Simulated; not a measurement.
# CdCu2GeSe4 (I-42m): notebook

One crystal, CdCu2GeSe4, is run at these levels: PBEsol, LDA; tasks: band structure.

All numbers are computed with an electronic-structure code; they aren't measurements. Logs are shortened: lines on timing, memory, paths and dates and some standing lists are left out, and cuts for length are marked.

**The experiment to reproduce.**

From “Specific features of band structure and optical anisotropy of Cu2CdGeSe4 quaternary compounds”, 2013, arxiv:1311.6753, for a bulk crystal of CdCu2GeSe4 at 300 K: band gap 1.2 eV (direct).

The runs below are set against these values where they give the same quantity.

**1. The crystal as given**

The structure is tetragonal, space group I-42m (No. 121). The conventional cell has a = 5.748 Å, b = 5.748 Å, c = 11.053 Å, α = 90.00°, β = 90.00°, γ = 90.00°. Cd (site symmetry -42m) is surrounded by 4 Se at 2.65 Å. Se (site symmetry m) has 1 Ge at 2.38 Å and 2 Cu at 2.41 Å and 1 Cd at 2.65 Å as nearest neighbours. Ge (site symmetry -42m) is surrounded by 4 Se at 2.38 Å. Cu (site symmetry -4) has 4 Se at 2.41 Å as nearest neighbours.

**2. Band structure, PBEsol**

input.yaml

```yaml
crystal:
  lattice:
    - [-2.8741, 2.8741, 5.52665]
    - [2.8741, -2.8741, 5.52665]
    - [2.8741, 2.8741, -5.52665]
  atoms:
    - { symbol: Cd, position: [0.0, 0.0, 0.0] }
    - { symbol: Se, position: [0.1368, 0.5958, 0.0] }
    - { symbol: Se, position: [0.8632, 0.8632, 0.459] }
    - { symbol: Se, position: [0.5958, 0.1368, 0.0] }
    - { symbol: Se, position: [0.4042, 0.4042, 0.541] }
    - { symbol: Ge, position: [0.5, 0.5, 0.0] }
    - { symbol: Cu, position: [0.75, 0.25, 0.5] }
    - { symbol: Cu, position: [0.25, 0.75, 0.5] }
kpoints:
  mp_grid: { grid: [7, 7, 7] }
  band_path:
    path:
      - [0.0, 0.0, 0.0]
      - [0.0, 0.0, 0.5]
      - [-0.1352227706, 0.1352227706, 0.5]
      - [-0.3176113853, 0.3176113853, 0.3176113853]
      - [0.0, 0.0, 0.0]
      - [0.5, 0.5, -0.5]
      - [0.3176113853, 0.6823886147, -0.3176113853]
      - [0.0, 0.5, 0.0]
    npoints: 8
scf:
  occupations: { method: fermi_dirac, width: 0.05 }
hamiltonian:
  xc: pbesol
  pseudopotentials: { kind: all_electron, lapw: { basis_error: 0.002 } }
output:
  forces: true
  stress: true
  eigenvalues: true
```

Potentials or basis: all-electron LAPW, scalar-relativistic.

Launch:

```bash
$ dft run input.yaml --threads 4 --pin off --max-ram 12288MiB --backend cpu --events-out ev --progress --plain --runs-dir out
```

Log:

```text
Warning: RAYON_NUM_THREADS=4 ignored (pool sized by the plan → 4); use --threads N
LAPW: plane waves up to 8.955 Å⁻¹, error target 2.0e-3 eV per atom; small_component_spin mean_spin; Cu in spheres of 1.233 Å, 19 of its electrons in bands, Dirac shells []; Ge in spheres of 1.203 Å, 22 of its electrons in bands, Dirac shells []; Se in spheres of 1.177 Å, 24 of its electrons in bands, Dirac shells []; Cd in spheres of 1.262 Å, 30 of its electrons in bands, Dirac shells [] (how accurate: hamiltonian.pseudopotentials.lapw.basis_error, Limitations)
Engine: dft, x86_64-unknown-linux-gnu
Pseudopotentials: kind: all_electron
Pseudopotential: Cd, LAPW, valence charge 30, lapw/all_electron/scalar/gaussian/Cd, Koelling and Harmon's equation, gaussian nucleus
[... 68 lines left out ...]
  P = ⅓ Tr σ = -0.3083 GPa (-3.083 kbar)
--- Band table (eV; the first three rows and the last of 40) ---
  k-point 0: bands = ["-380.4936", "-380.4848", "-380.4848", "-380.4680", "-380.4662", "-198.3403", "-198.3403", "-198.3403", "-198.3403", "-154.6585", "-138.0880", "-138.0880", "-138.0880", "-138.0880", "-137.9772", "-137.9772", "-137.9772", "-137.9772", "-137.9493", "-137.9493", "-137.9493", "-137.9493", "-101.9705", "-101.9705", "-101.9688", "-101.9236", "-101.9236", "-92.9478", "-59.4972", "-59.4972", "-59.4971", "-59.4971", "-59.4340", "-59.4340", "-54.0737", "-54.0338", "-54.0338", "-38.5070", "-38.5070", "-38.5067", "-38.5067", "-38.4797", "-38.4797", "-38.4793", "-38.4793", "-38.4594", "-38.4593", "-38.4593", "-38.4593", "-38.3732", "-38.3732", "-38.3732", "-38.3732", "-38.3730", "-38.3729", "-38.3727", "-38.3727", "-15.9560", "-15.9560", "-15.9468", "-15.9230", "-15.9187", "-5.1487", "-3.6970", "-3.6793", "-3.6793", "0.5241", "0.9386", "0.9599", "0.9599", "1.0017", "1.1201", "4.3427", "4.4389", "4.6715", "4.9580", "4.9580", "5.6840", "6.0966", "6.0966", "6.2707", "6.8621", "6.8621", "7.4846", "7.5301", "7.5562", "7.5562", "7.5866", "7.8135", "7.8677", "9.3823", "9.5109", "9.5221", "9.5221", "11.2397", "12.3561", "12.4872", "13.0111", "13.0111", "14.0964", "14.3132", "14.3132", "16.0152", "16.4371", "16.4371", "16.6064", "16.7063", "18.7915", "18.8749", "19.3041", "19.3114", "19.8624"]
  k-point 1: bands = ["-380.4936", "-380.4848", "-380.4848", "-380.4680", "-380.4662", "-198.3403", "-198.3403", "-198.3403", "-198.3403", "-154.6585", "-138.0880", "-138.0880", "-138.0880", "-138.0880", "-137.9772", "-137.9772", "-137.9772", "-137.9772", "-137.9493", "-137.9493", "-137.9493", "-137.9493", "-101.9705", "-101.9705", "-101.9688", "-101.9236", "-101.9236", "-92.9478", "-59.4972", "-59.4972", "-59.4971", "-59.4971", "-59.4340", "-59.4340", "-54.0737", "-54.0338", "-54.0338", "-38.5070", "-38.5070", "-38.5067", "-38.5067", "-38.4797", "-38.4797", "-38.4793", "-38.4793", "-38.4594", "-38.4593", "-38.4593", "-38.4592", "-38.3732", "-38.3732", "-38.3732", "-38.3732", "-38.3730", "-38.3729", "-38.3728", "-38.3727", "-15.9560", "-15.9560", "-15.9468", "-15.9230", "-15.9187", "-5.0727", "-3.7615", "-3.7218", "-3.6904", "0.5036", "0.9294", "0.9566", "0.9595", "1.0090", "1.2115", "4.2251", "4.3317", "4.6705", "5.0032", "5.2940", "5.7394", "5.9322", "6.1258", "6.2886", "6.4394", "6.7884", "7.5168", "7.5184", "7.5814", "7.6413", "7.7582", "7.8888", "8.1391", "8.5955", "9.1826", "9.4618", "10.3466", "11.6694", "12.1491", "12.9260", "12.9492", "13.1941", "14.3608", "14.4081", "14.4944", "15.3230", "16.2576", "16.3217", "17.1907", "17.7379", "17.7792", "18.4271", "18.4563", "19.0567", "19.2233"]
  k-point 2: bands = ["-380.4936", "-380.4848", "-380.4848", "-380.4680", "-380.4662", "-198.3403", "-198.3403", "-198.3403", "-198.3403", "-154.6585", "-138.0880", "-138.0880", "-138.0880", "-138.0880", "-137.9772", "-137.9772", "-137.9772", "-137.9772", "-137.9493", "-137.9493", "-137.9493", "-137.9493", "-101.9705", "-101.9705", "-101.9688", "-101.9236", "-101.9236", "-92.9478", "-59.4972", "-59.4972", "-59.4971", "-59.4971", "-59.4340", "-59.4340", "-54.0737", "-54.0338", "-54.0338", "-38.5070", "-38.5069", "-38.5067", "-38.5067", "-38.4797", "-38.4797", "-38.4794", "-38.4793", "-38.4594", "-38.4594", "-38.4594", "-38.4592", "-38.3733", "-38.3732", "-38.3732", "-38.3731", "-38.3729", "-38.3729", "-38.3728", "-38.3728", "-15.9560", "-15.9560", "-15.9468", "-15.9230", "-15.9186", "-4.8836", "-3.8883", "-3.8139", "-3.7393", "0.5300", "0.9474", "0.9529", "0.9628", "1.0215", "1.2575", "3.9183", "4.0082", "4.7116", "5.3647", "5.4498", "5.7359", "5.8862", "6.1535", "6.2193", "6.5779", "6.6810", "7.4732", "7.5253", "7.6745", "7.7353", "7.9620", "8.1002", "8.2379", "8.5300", "8.7182", "9.2783", "10.6827", "11.7594", "12.5887", "12.6068", "13.2212", "13.7716", "14.4675", "14.7639", "14.7649", "15.3049", "15.6618", "16.3223", "16.7708", "17.6010", "17.6348", "17.9468", "18.1205", "18.1224", "18.2951"]
  k-point 39: bands = ["-380.4936", "-380.4848", "-380.4848", "-380.4680", "-380.4662", "-198.3403", "-198.3403", "-198.3403", "-198.3403", "-154.6585", "-138.0880", "-138.0880", "-138.0880", "-138.0880", "-137.9772", "-137.9772", "-137.9772", "-137.9772", "-137.9493", "-137.9493", "-137.9493", "-137.9493", "-101.9705", "-101.9705", "-101.9688", "-101.9236", "-101.9236", "-92.9478", "-59.4972", "-59.4972", "-59.4971", "-59.4971", "-59.4340", "-59.4340", "-54.0737", "-54.0338", "-54.0338", "-38.5073", "-38.5067", "-38.5067", "-38.5067", "-38.4798", "-38.4796", "-38.4793", "-38.4793", "-38.4594", "-38.4593", "-38.4593", "-38.4592", "-38.3733", "-38.3732", "-38.3732", "-38.3731", "-38.3730", "-38.3729", "-38.3727", "-38.3727", "-15.9560", "-15.9560", "-15.9468", "-15.9230", "-15.9187", "-4.7384", "-4.2551", "-3.7364", "-3.6870", "0.6686", "0.8796", "0.9401", "0.9658", "0.9945", "1.2853", "4.3759", "4.4249", "4.6976", "5.1642", "5.2251", "5.9854", "6.0335", "6.1101", "6.2066", "7.0332", "7.0697", "7.1804", "7.4902", "7.5552", "7.7135", "7.8057", "7.8100", "8.1874", "8.2160", "8.6538", "8.8866", "11.0066", "11.6002", "11.7274", "12.0160", "12.0428", "13.4594", "13.7470", "13.8723", "14.9708", "15.3117", "16.0297", "16.8283", "17.4385", "17.6039", "18.3522", "18.3735", "18.8546", "19.1010", "19.6996"]
```

bands.tsv:

```text
[... 71 lines left out ...]
```

It took 2.9 min on 4 threads of Intel Xeon Platinum 8259CL at 2.50GHz (Skylake/Cascade Lake), shared host; peak memory 1.8 GiB.

Results:

```yaml
Free_energy: -563561.4150 eV
Pressure: -0.3 GPa
Largest_force: 0.470 eV/Å
Band_gap_along_the_path: none (metal or under the smearing width)
```

Forces on the atoms (eV/Å):
```
Cd   0.000  0.000  0.000
Se   0.200 -0.200 -0.376
Se   0.200  0.200  0.376
Se  -0.200  0.200 -0.376
Se  -0.200 -0.200  0.376
Ge   0.000  0.000  0.000
Cu   0.000  0.000  0.000
Cu   0.000  0.000  0.000
```

Stress tensor (GPa, compression positive):
```
-0.42  0.00  0.00
 0.00 -0.42  0.00
 0.00  0.00 -0.09
```

Levels at the corners of the path, in eV from the Fermi level:
```tsv
point	band 91	band 92	band 93	band 94	band 95	band 96
Γ	-0.23	-0.10	-0.09	-0.09	1.63	2.74
X	-0.66	-0.47	-0.42	0.36	1.85	2.15
Y	-0.95	-0.72	-0.54	0.77	2.27	2.34
S	-1.40	-0.99	-0.58	1.45	2.20	2.83
Γ	-0.23	-0.10	-0.09	-0.09	1.63	2.74
Z	-1.36	-0.83	-0.83	1.35	1.92	1.92
S1	-1.40	-0.99	-0.58	1.45	2.20	2.83
N	-1.15	-0.93	-0.85	1.50	2.76	2.91
```

Caveat: the run has no spin polarisation.

**3. Band structure, LDA**

Edit input.yaml of step 2 so:

```diff
@@ -30,3 +30,3 @@
 hamiltonian:
-  xc: pbesol
+  xc: lda
   pseudopotentials: { kind: all_electron, lapw: { basis_error: 0.002 } }
```

Potentials or basis: all-electron LAPW, scalar-relativistic.

Launch:

```bash
$ dft run input.yaml --threads 4 --pin off --max-ram 12288MiB --backend cpu --events-out ev --progress --plain --runs-dir out
```

It took 2.7 min on 4 threads of Intel Xeon Platinum 8259CL at 2.50GHz (Skylake/Cascade Lake), shared host; peak memory 1.8 GiB.

Results (log left out):

```yaml
Free_energy: -563228.2239 eV
Pressure: -2.5 GPa
Largest_force: 0.506 eV/Å
Band_gap_along_the_path: none (metal or under the smearing width)
```

Forces on the atoms (eV/Å):
```
Cd   0.000  0.000  0.000
Se   0.225 -0.225 -0.394
Se   0.225  0.225  0.394
Se  -0.225  0.225 -0.394
Se  -0.225 -0.225  0.394
Ge   0.000  0.000  0.000
Cu   0.000  0.000  0.000
Cu   0.000  0.000  0.000
```

Stress tensor (GPa, compression positive):
```
-2.68  0.00  0.00
 0.00 -2.68  0.00
 0.00  0.00 -2.18
```

Levels at the corners of the path, in eV from the Fermi level:
```
point  band 91  band 92  band 93  band 94  band 95  band 96
    Γ    -0.31    -0.10    -0.09    -0.09     1.63     2.71
    X    -0.67    -0.47    -0.42     0.31     1.80     2.11
    Y    -0.96    -0.74    -0.55     0.73     2.22     2.32
    S    -1.42    -1.00    -0.58     1.43     2.20     2.82
    Γ    -0.31    -0.10    -0.09    -0.09     1.63     2.71
    Z    -1.38    -0.85    -0.85     1.33     1.93     1.93
   S1    -1.42    -1.00    -0.58     1.43     2.20     2.82
    N    -1.17    -0.94    -0.85     1.46     2.74     2.90
```

Caveat: the run has no spin polarisation.

**4. Against experiment**

Step 2. Against the measured gap of CdCu2GeSe4, 1.2 eV (direct; 300 K; “Specific features of band structure and optical anisotropy of Cu2CdGeSe4 quaternary compounds”, 2013, arxiv:1311.6753), the calculated 0.00 eV is off by -1.20 eV. So large a miss can be the level of theory's own, or it may mean another phase, state or a wrong row. Spin-orbit coupling on Cd, Ge, Se is left out. The value is that of PBEsol, without temperature or zero-point motion. Semilocal functionals fall short of measured gaps as a rule.

Step 3. Measured gap of CdCu2GeSe4: 1.2 eV (direct; 300 K; “Specific features of band structure and optical anisotropy of Cu2CdGeSe4 quaternary compounds”, 2013, arxiv:1311.6753). This calculation gives 0.00 eV (-1.20 eV). So large a miss can be the level of theory's own, or it may mean another phase, state or a wrong row. Spin-orbit coupling on Cd, Ge, Se is left out. The value is that of LDA, without temperature or zero-point motion. Semilocal functionals fall short of measured gaps as a rule.
